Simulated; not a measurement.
# How much do the gradients of CaPHO4 depend on the method?

Cell: a Materials Project structure (computed, not necessarily an observed phase), taken as it stands.

```
Ca H P O
1.0
     6.61754    0.00000    0.00000
     0.18885    6.88734    0.00000
     0.78124    1.68681    6.72800
Ca H P O
4 4 4 16
Direct
  0.56039 0.70034 0.27230
  0.43853 0.28959 0.73101
  0.16192 0.83731 0.66861
  0.83150 0.18647 0.33553
  0.11948 0.53050 0.54050
  0.26223 0.46569 0.04604
  0.74493 0.53990 0.94861
  0.00158 0.99110 0.02391
  0.62122 0.78924 0.71642
  0.37562 0.20637 0.27678
  0.04896 0.69409 0.20674
  0.94260 0.28894 0.78907
  0.78913 0.27520 0.65047
  0.19573 0.69095 0.36278
  0.08204 0.10550 0.83113
  0.94061 0.90585 0.16102
  0.66760 0.67366 0.93446
  0.33441 0.32849 0.05953
  0.50495 0.64593 0.63035
  0.48576 0.34710 0.37079
  0.82017 0.85824 0.59176
  0.17486 0.13631 0.39725
  0.47815 0.95811 0.74278
  0.51914 0.03833 0.24869
  0.16902 0.66972 0.01457
  0.84538 0.33510 0.98024
  0.88103 0.54325 0.28669
  0.10157 0.46592 0.69011
```

Sites (sets of like atoms) are named by element and the number of their first atom in this list.

First run. Method: Kohn–Sham DFT, PBE, plane waves and PAW, scalar-relativistic, 420 eV cutoff, Γ-centred 3×3×3 k-points, Fermi–Dirac smearing 0.02 eV.

```csv
site,atom,V_zz (10²¹ V/m²),η
Ca1,1,-3.14,0.94
Ca3,3,-1.89,0.77
Ca4,4,1.33,0.60
H5,5,2.21,0.07
H8,8,1.88,0.22
P9,9,3.75,0.42
P11,11,3.30,0.47
O16,16,9.44,1.00
O17,17,10.77,0.94
O18,18,10.82,0.92
O19,19,7.71,0.15
O20,20,7.65,0.14
O27,27,7.67,0.39
O28,28,10.72,0.62
```

Second run. The same atoms and settings, except that the functional is PBEsol.

Q: Given the first result, estimate the second.

A: 

```csv
site,atom,V_zz,η,change of V_zz
Ca1,1,-3.06,0.93,+0.08
Ca3,3,-1.84,0.75,+0.05
Ca4,4,1.28,0.61,-0.05
H5,5,2.28,0.07,+0.07
H8,8,1.96,0.21,+0.08
P9,9,3.71,0.42,-0.04
P11,11,3.27,0.48,-0.03
O16,16,9.19,0.99,-0.25
O17,17,10.48,0.94,-0.29
O18,18,10.53,0.92,-0.29
O19,19,7.48,0.15,-0.23
O20,20,7.41,0.14,-0.24
O27,27,7.43,0.40,-0.24
O28,28,10.39,0.61,-0.33
```

The largest change of V_zz is on O28, from 10.72 to 10.39. In per cent, |V_zz| changes by -3 to -2 on Ca, +3 to +4 on H, -1 on P, -3 on O (all sites that start above 0.5). The table leaves out 14 of the 28 sites, with |V_zz| up to 7.95; their tensors move by 0.24 at most along any direction. The statements above cover all sites.

For the first run: At this cell the PBE pressure is 6 GPa, so with PBE the cell would grow if it were relaxed. The entry's cell may itself be off. The largest force is 1.0 eV/Å, so the atoms aren't at the calculated equilibrium and relaxing them would move these values.
For the second run: The largest force is 0.9 eV/Å, so the atoms aren't at the calculated equilibrium and relaxing them would move these values.

Run times: of two timed runs behind this (inputs of 28 atoms), the shorter needed 92 s of wall time and the longer 1.7 min, on one thread of Arm Neoverse V2. Launch command: `dft run input.yaml --threads 1 --pin off --max-ram 2560MiB --backend cpu --events-out ev --progress --plain --runs-dir out`. The hosts were shared with other jobs. The program was a development build.
